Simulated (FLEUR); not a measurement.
# PtSe2 (Sudovikovite) (P-3m1) in FLEUR: a series of runs

The runs below take PtSe2 (Sudovikovite) through band structure, equation of state, with PBE.

Everything below comes from runs of FLEUR MaX-R8.1 (later development tree). Logs are shortened: lines on timing, memory, paths and dates and some standing lists are left out, and cuts for length are marked.

### Step 1. Starting point

It takes space group P-3m1 (No. 164, trigonal). The conventional cell has a = 3.724 Å, b = 3.724 Å, c = 5.062 Å, α = 90.00°, β = 90.00°, γ = 120.00°. Pt (site symmetry -3m) has 6 Se at 2.49 Å as nearest neighbours. Around Se (site symmetry 3m) lie 3 Pt at 2.49 Å.

### Step 2. Band structure, PBE

The input, inp.xml:

```xml
<?xml version="1.0" encoding="UTF-8" standalone="no"?>
<fleurInput fleurInputVersion="0.39">
   <comment>
      PtSe2                                                                                               
   </comment>
   <calculationSetup>
      <cutoffs Kmax="5.0" Gmax="25.0" GmaxXC="25.0" numbands="0"/>
      <scfLoop itmax="60" minDistance="0.00001" maxIterBroyd="15" imix="Anderson" alpha="0.05" precondParam="0.0" spinf="2.0" sdNocoIR="T"/>
      <coreElectrons ctail="T" frcor="F" kcrel="0" coretail_lmax="0"/>
      <xcFunctional name="pbe" relativisticCorrections="F"/>
      <magnetism jspins="1"/>
      <soc l_soc="F" theta="0.0" phi="0.0" spav="F"/>
      <expertModes spex="0" secvar="F"/>
      <geometryOptimization l_f="F" forcealpha="1.0" forcemix="BFGS" epsdisp="0.00001" epsforce="0.00001"/>
      <ldaU l_linMix="F" mixParam="0.05" spinf="1.0"/>
   </calculationSetup>
   <cell>
      <bzIntegration valenceElectrons="50.0" mode="hist" fermiSmearingEnergy="0.00183747">
         <kPointListSelection listName="default-1"/>
         <!-- k-points included here -->
         <xi:include xmlns:xi="http://www.w3.org/2001/XInclude" href="kpts.xml"> </xi:include>
      </bzIntegration>
      <!-- symmetry operations included here -->
      <xi:include xmlns:xi="http://www.w3.org/2001/XInclude" href="sym.xml"> </xi:include>
      <bulkLattice scale="1.0">
         <bravaisMatrix>
[... 32 lines left out ...]
         </electronConfig>
         <energyParameters s="4" p="4" d="4" f="4"/>
         <lo type="SCLO" l="2" n="3" eDeriv="0"/>
         <lo type="SCLO" l="0" n="4" eDeriv="2"/>
         <lo type="SCLO" l="1" n="4" eDeriv="2"/>
         <lo type="SCLO" l="3" n="4" eDeriv="2"/>
      </species>
   </atomSpecies>
   <atomGroups>
      <atomGroup species="Platinum (Pt)">
         <relPos label="                   1">.0000000000 .0000000000 .0000000000</relPos>
         <force calculate="T" relaxXYZ="TTT"/>
      </atomGroup>
      <atomGroup species="Selenium (Se)">
         <relPos label="                   2">-1.000/3.000 1.000/3.000 -1.000/4.000</relPos>
         <relPos label="                   3">1.000/3.000 -1.000/3.000 1.000/4.000</relPos>
         <force calculate="T" relaxXYZ="TTT"/>
      </atomGroup>
   </atomGroups>
   <output dos="F" band="F" slice="F">
      <checks vchk="F" cdinf="F"/>
      <bandDOS minEnergy="-.5*Htr" maxEnergy="0.5*Htr" sigma="0.015" storeEVData="T"/>
      <vacuumDOS vacdos="F" integ="F" star="F" nstars="0" locx1="0.0" locy1="0.0" locx2="0.0" locy2="0.0" nstm="0" tworkf="0.0"/>
      <unfoldingBand unfoldBand="F" supercellX="1" supercellY="1" supercellZ="1"/>
      <plotting iplot="0" polar="F">
         <plot TwoD="T" vec1="  1.0  0.0  0.0" vec2="  0.0  1.0  0.0" vec3="  0.0  0.0  1.0" zero="  0.0  0.0  0.0" file="plot"/>
      </plotting>
      <chargeDensitySlicing numkpt="0" minEigenval="0.0" maxEigenval="0.0" nnne="0" pallst="F"/>
      <specialOutput eonly="F"/>
      <moessbauerParams electricFieldGradient="T" isomerShift="T" coreHyperfine="T" valenceHyperfine="T"/>
      <magneticCircularDichroism mcd="F" energyLo="-10.0" energyUp="0.0"/>
   </output>
  <!-- We include the file relax.xml here to enable relaxations (see documentation) -->
  <xi:include xmlns:xi="http://www.w3.org/2001/XInclude" href="relax.xml"> <xi:fallback/> </xi:include>
</fleurInput>
```

The input, crystal.txt:

```
PtSe2
&input cartesian=F /
3.7240000000  0.0000000000  0.0000000000
-1.8620000000  3.2250786037  0.0000000000
0.0000000000  0.0000000000  5.0620000000
1.8897261246
1.0 1.0 1.0

3
78 0.0000000000  0.0000000000  0.0000000000
34 0.6666666667  0.3333333333  0.7500000000
34 0.3333333333  0.6666666667  0.2500000000

&kpt div1=8 div2=8 div3=5 gamma=T /
```

The input, inp.xml (bands):

```
<?xml version="1.0" encoding="UTF-8" standalone="no"?>
<fleurInput fleurInputVersion="0.39">
   <comment>
      PtSe2                                                                                               
   </comment>
   <calculationSetup>
      <cutoffs Kmax="5.0" Gmax="25.0" GmaxXC="25.0" numbands="0"/>
      <scfLoop itmax="60" minDistance="0.00001" maxIterBroyd="15" imix="Anderson" alpha="0.05" precondParam="0.0" spinf="2.0" sdNocoIR="T"/>
      <coreElectrons ctail="T" frcor="F" kcrel="0" coretail_lmax="0"/>
      <xcFunctional name="pbe" relativisticCorrections="F"/>
      <magnetism jspins="1"/>
      <soc l_soc="F" theta="0.0" phi="0.0" spav="F"/>
      <expertModes spex="0" secvar="F"/>
      <geometryOptimization l_f="F" forcealpha="1.0" forcemix="BFGS" epsdisp="0.00001" epsforce="0.00001"/>
      <ldaU l_linMix="F" mixParam="0.05" spinf="1.0"/>
   </calculationSetup>
   <cell>
      <bzIntegration valenceElectrons="50.0" mode="hist" fermiSmearingEnergy="0.00183747">
         <kPointListSelection listName="path-1"/>
         <!-- k-points included here -->
         <xi:include xmlns:xi="http://www.w3.org/2001/XInclude" href="kpts.xml"> </xi:include>
      </bzIntegration>
      <!-- symmetry operations included here -->
      <xi:include xmlns:xi="http://www.w3.org/2001/XInclude" href="sym.xml"> </xi:include>
      <bulkLattice scale="1.0">
[... 33 lines left out ...]
         </electronConfig>
         <energyParameters s="4" p="4" d="4" f="4"/>
         <lo type="SCLO" l="2" n="3" eDeriv="0"/>
         <lo type="SCLO" l="0" n="4" eDeriv="2"/>
         <lo type="SCLO" l="1" n="4" eDeriv="2"/>
         <lo type="SCLO" l="3" n="4" eDeriv="2"/>
      </species>
   </atomSpecies>
   <atomGroups>
      <atomGroup species="Platinum (Pt)">
         <relPos label="                   1">.0000000000 .0000000000 .0000000000</relPos>
         <force calculate="T" relaxXYZ="TTT"/>
      </atomGroup>
      <atomGroup species="Selenium (Se)">
         <relPos label="                   2">-1.000/3.000 1.000/3.000 -1.000/4.000</relPos>
         <relPos label="                   3">1.000/3.000 -1.000/3.000 1.000/4.000</relPos>
         <force calculate="T" relaxXYZ="TTT"/>
      </atomGroup>
   </atomGroups>
   <output dos="F" band="T" slice="F">
      <checks vchk="F" cdinf="F"/>
      <bandDOS minEnergy="-.5*Htr" maxEnergy="0.5*Htr" sigma="0.015" storeEVData="T"/>
      <vacuumDOS vacdos="F" integ="F" star="F" nstars="0" locx1="0.0" locy1="0.0" locx2="0.0" locy2="0.0" nstm="0" tworkf="0.0"/>
      <unfoldingBand unfoldBand="F" supercellX="1" supercellY="1" supercellZ="1"/>
      <plotting iplot="0" polar="F">
         <plot TwoD="T" vec1="  1.0  0.0  0.0" vec2="  0.0  1.0  0.0" vec3="  0.0  0.0  1.0" zero="  0.0  0.0  0.0" file="plot"/>
      </plotting>
      <chargeDensitySlicing numkpt="0" minEigenval="0.0" maxEigenval="0.0" nnne="0" pallst="F"/>
      <specialOutput eonly="F"/>
      <moessbauerParams electricFieldGradient="T" isomerShift="T" coreHyperfine="T" valenceHyperfine="T"/>
      <magneticCircularDichroism mcd="F" energyLo="-10.0" energyUp="0.0"/>
   </output>
  <!-- We include the file relax.xml here to enable relaxations (see documentation) -->
  <xi:include xmlns:xi="http://www.w3.org/2001/XInclude" href="relax.xml"> <xi:fallback/> </xi:include>
</fleurInput>
```

Potentials or basis: all-electron, FLAPW.

Launch:

```sh
inpgen -f crystal.txt -profile precise
# inp.xml edited to the form shown
fleur_MPI
fleur_MPI   # second run, on inp.xml (bands)
```

What it wrote:

```text
Welcome to FLEUR        (www.flapw.de)
      MaX-Release 8.1          (www.max-centre.eu)

 ========== k-point set info ==========
 Selected k-point list: default-1
 k-point list type: mesh
 8 x 8 x 5
 Number of k points: 40

 ------------Calculation Setup---------------------------
 Number of MPI-tasks      :            1
 Number of PE/node        :            1
 Number of OMP-threads    :            1
 Most efficient MPI parallelization for:
           1           2           4           5           8          10          20          40
 Additional eigenvalue parallelization possible
 Number of basis functions:          996
 Approximate size of matrices (H+S) per k-point:         0.015 GB
 --------------------------------------------------------
 Iteration:     1   Distance:      14.47267782 me/bohr^3
 Iteration:     2   Distance:      12.25167552 me/bohr^3
 Iteration:     3   Distance:       6.22297018 me/bohr^3
 Iteration:     4   Distance:       3.12505595 me/bohr^3
 Iteration:     5   Distance:       1.66867406 me/bohr^3
 Iteration:     6   Distance:       0.47901954 me/bohr^3
 Iteration:     7   Distance:       0.34665921 me/bohr^3
 Iteration:     8   Distance:       0.08237002 me/bohr^3
 Iteration:     9   Distance:       0.01415868 me/bohr^3
 Iteration:    10   Distance:       0.01192811 me/bohr^3
 Iteration:    11   Distance:       0.00187478 me/bohr^3
 Iteration:    12   Distance:       0.00159297 me/bohr^3
 Iteration:    13   Distance:       0.00044618 me/bohr^3
 Iteration:    14   Distance:       0.00011438 me/bohr^3
 Iteration:    15   Distance:       0.00009600 me/bohr^3
 Iteration:    16   Distance:       0.00008589 me/bohr^3
 Iteration:    17   Distance:       0.00004381 me/bohr^3
 Iteration:    18   Distance:       0.00002518 me/bohr^3
 Iteration:    19   Distance:       0.00000426 me/bohr^3

 ********************************************************************
 Run finished successfully
 Stop message:
   all done
 ********************************************************************
```

Run time: 4.7 min. Hardware: 1 thread of Arm Neoverse V2, shared host; peak memory 0.18 GiB.

Results:

```yaml
Free_energy: -634222.4383 eV
Band_gap_along_the_path: none (metal or under the smearing width)
Valence_electrons_inside_the_program's_atomic_spheres: Pt 16.48; Se 12.85 (radii Pt 2.46, Se 1.9 bohr)
```

Levels at the corners of the path, in eV from the Fermi level:
```tsv
point	band 23	band 24	band 25	band 26	band 27	band 28
Γ	-1.13	-1.13	0.35	1.41	1.41	3.56
M	-3.57	-3.49	-3.04	0.62	2.31	4.74
K	-2.74	-1.90	-1.90	-0.02	-0.02	4.02
Γ	-1.13	-1.13	0.35	1.41	1.41	3.56
A	-1.77	-1.56	-1.56	2.26	2.26	4.76
L	-3.29	-2.91	-1.44	0.94	1.48	4.52
H	-3.74	-2.58	-2.58	1.96	1.96	6.50
A	-1.77	-1.56	-1.56	2.26	2.26	4.76
L	-3.29	-2.91	-1.44	0.94	1.48	4.52
M	-3.57	-3.49	-3.04	0.62	2.31	4.74
K	-2.74	-1.90	-1.90	-0.02	-0.02	4.02
H	-3.74	-2.58	-2.58	1.96	1.96	6.50
```

Core levels (eV from the Fermi level):
```
atom                                                                                                                                                                                                                                     levels
1 Pt  1s1/2 -78313.6, 2s1/2 -13745.4, 2p1/2 -13172.1, 2p3/2 -11442.8, 3s1/2 -3227.1, 3p1/2 -2970.2, 3p3/2 -2590.0, 4s1/2 -692.1, 3d3/2 -2163.2, 3d5/2 -2081.3, 4p1/2 -583.2, 4p3/2 -492.6, 4d3/2 -314.5, 4d5/2 -297.6, 4f5/2 -70.1, 4f7/2 -66.6
2 Se                                                                                                                                      1s1/2 -12496.4, 2s1/2 -1601.9, 2p1/2 -1436.5, 2p3/2 -1394.8, 3s1/2 -208.9, 3p1/2 -152.3, 3p3/2 -146.5
3 Se                                                                                                                                      1s1/2 -12496.4, 2s1/2 -1601.9, 2p1/2 -1436.5, 2p3/2 -1394.8, 3s1/2 -208.9, 3p1/2 -152.3, 3p3/2 -146.5
```

Caveat: spin-orbit coupling is left out, which moves the levels of the heavy elements.

### Step 3. Equation of state, PBE, 19.05 Å³/atom (volume scaled by 0.94)

Changes to inp.xml since step 2:

```diff
@@ -24,3 +24,3 @@
       <xi:include xmlns:xi="http://www.w3.org/2001/XInclude" href="sym.xml"> </xi:include>
-      <bulkLattice scale="1.0">
+      <bulkLattice scale="0.9795861087">
          <bravaisMatrix>
@@ -34,3 +34,3 @@
       <species name="Platinum (Pt)" element="Pt" atomicNumber="78">
-         <mtSphere radius="2.46" gridPoints="813" logIncrement="0.016"/>
+         <mtSphere radius="2.39" gridPoints="813" logIncrement="0.016"/>
          <atomicCutoffs lmax="12" lnonsphr="8"/>
@@ -51,3 +51,3 @@
       <species name="Selenium (Se)" element="Se" atomicNumber="34">
-         <mtSphere radius="1.9" gridPoints="629" logIncrement="0.019"/>
+         <mtSphere radius="1.85" gridPoints="629" logIncrement="0.019"/>
          <atomicCutoffs lmax="10" lnonsphr="8"/>
```

Potentials or basis: all-electron, FLAPW.

Launch:

```sh
inpgen -f crystal.txt -profile precise
# inp.xml edited to the form shown
fleur_MPI
```

Wall time 3.8 min (1 thread of Arm Neoverse V2, shared host); peak memory 0.16 GiB.

It converged, with:

```
Free energy                                           : -634222.1368 eV
Band gap on the k mesh                                : none (metal or under the smearing width)
Valence electrons inside the program's atomic spheres : Pt 16.30; Se 12.69 (radii Pt 2.39, Se 1.85 bohr)
```

Caveat: the plane-wave cutoff is short for the semicore states, which can make moduli rough.

### Step 4. Equation of state, PBE, 19.45 Å³/atom (volume scaled by 0.96)

Changes to inp.xml since step 3:

```diff
@@ -24,3 +24,3 @@
       <xi:include xmlns:xi="http://www.w3.org/2001/XInclude" href="sym.xml"> </xi:include>
-      <bulkLattice scale="0.9795861087">
+      <bulkLattice scale="0.9864848297">
          <bravaisMatrix>
```

Launch:

```sh
inpgen -f crystal.txt -profile precise
# inp.xml edited to the form shown
fleur_MPI
```

It took 3.9 min on 1 thread of Arm Neoverse V2, shared host; peak memory 0.16 GiB.

The run converged. Its results:

```
Free energy                                           : -634222.2562 eV
Band gap on the k mesh                                : none (metal or under the smearing width)
Valence electrons inside the program's atomic spheres : Pt 16.26; Se 12.68 (radii Pt 2.39, Se 1.85 bohr)
```

Caveat: the plane-wave cutoff is short for the semicore states, which can make moduli rough.

### Step 5. Equation of state, PBE, 20.27 Å³/atom

Changes to inp.xml since step 4:

```diff
@@ -24,3 +24,3 @@
       <xi:include xmlns:xi="http://www.w3.org/2001/XInclude" href="sym.xml"> </xi:include>
-      <bulkLattice scale="0.9864848297">
+      <bulkLattice scale="1.0000000000">
          <bravaisMatrix>
```

Launch:

```sh
inpgen -f crystal.txt -profile precise
# inp.xml edited to the form shown
fleur_MPI
```

It took 4.3 min on 1 thread of Arm Neoverse V2, shared host; peak memory 0.18 GiB.

Results (log left out):

```
Free energy                                           : -634222.4158 eV
Band gap on the k mesh                                : none (metal or under the smearing width)
Valence electrons inside the program's atomic spheres : Pt 16.19; Se 12.66 (radii Pt 2.39, Se 1.85 bohr)
```

Caveat: the plane-wave cutoff is short for the semicore states, which can make moduli rough.

### Step 6. Equation of state, PBE, 21.08 Å³/atom (volume scaled by 1.04)

Changes to inp.xml since step 5:

```diff
@@ -24,3 +24,3 @@
       <xi:include xmlns:xi="http://www.w3.org/2001/XInclude" href="sym.xml"> </xi:include>
-      <bulkLattice scale="1.0000000000">
+      <bulkLattice scale="1.0131594038">
          <bravaisMatrix>
```

Potentials or basis: all-electron, FLAPW.

Launch:

```sh
inpgen -f crystal.txt -profile precise
# inp.xml edited to the form shown
fleur_MPI
```

Wall time 4.6 min (1 thread of Arm Neoverse V2, shared host); peak memory 0.17 GiB.

The run converged. Its results:

| Quantity | Value |
| --- | --- |
| Free energy | -634222.4860 eV |
| Band gap on the k mesh | none (metal or under the smearing width) |
| Valence electrons inside the program's atomic spheres | Pt 16.13; Se 12.65 (radii Pt 2.39, Se 1.85 bohr) |

Caveat: the plane-wave cutoff is short for the semicore states, which can make moduli rough.

### Step 7. Equation of state, PBE, 21.48 Å³/atom (volume scaled by 1.06)

Changes to inp.xml since step 6:

```diff
@@ -24,3 +24,3 @@
       <xi:include xmlns:xi="http://www.w3.org/2001/XInclude" href="sym.xml"> </xi:include>
-      <bulkLattice scale="1.0131594038">
+      <bulkLattice scale="1.0196128224">
          <bravaisMatrix>
```

Launch:

```sh
inpgen -f crystal.txt -profile precise
# inp.xml edited to the form shown
fleur_MPI
```

It took 4.8 min on 1 thread of Arm Neoverse V2, shared host; peak memory 0.18 GiB.

The run converged. Its results:

```yaml
Free_energy: -634222.4932 eV
Band_gap_on_the_k_mesh: none (metal or under the smearing width)
Valence_electrons_inside_the_program's_atomic_spheres: Pt 16.10; Se 12.64 (radii Pt 2.39, Se 1.85 bohr)
```

Caveat: the plane-wave cutoff is short for the semicore states, which can make moduli rough.

### Step 8. Equation of state, PBE

This step only gathers the single runs of the series.

Results:

```yaml
Equilibrium_volume: "21.45 Å³/atom (rough: see the caveat)"
Bulk_modulus_at_fixed_shape_and_positions: 115 GPa (rough)
```

Energy against volume, from the lowest point:
| volume (Å³/atom) | energy (meV/atom) |
| --- | --- |
| 19.049 | 118.79 |
| 19.455 | 78.99 |
| 20.265 | 25.80 |
| 21.076 | 2.38 |
| 21.481 | 0.00 |

Caveat: the minimum lies near or beyond the end of the volumes run; the plane-wave cutoff is short for the semicore states, which can make moduli rough; the cell was scaled at fixed shape and fractional positions, which overstates the stiffness of a crystal with free parameters, most of all of layers and chains. Spin-orbit coupling is left out, which matters for the levels of Pt.
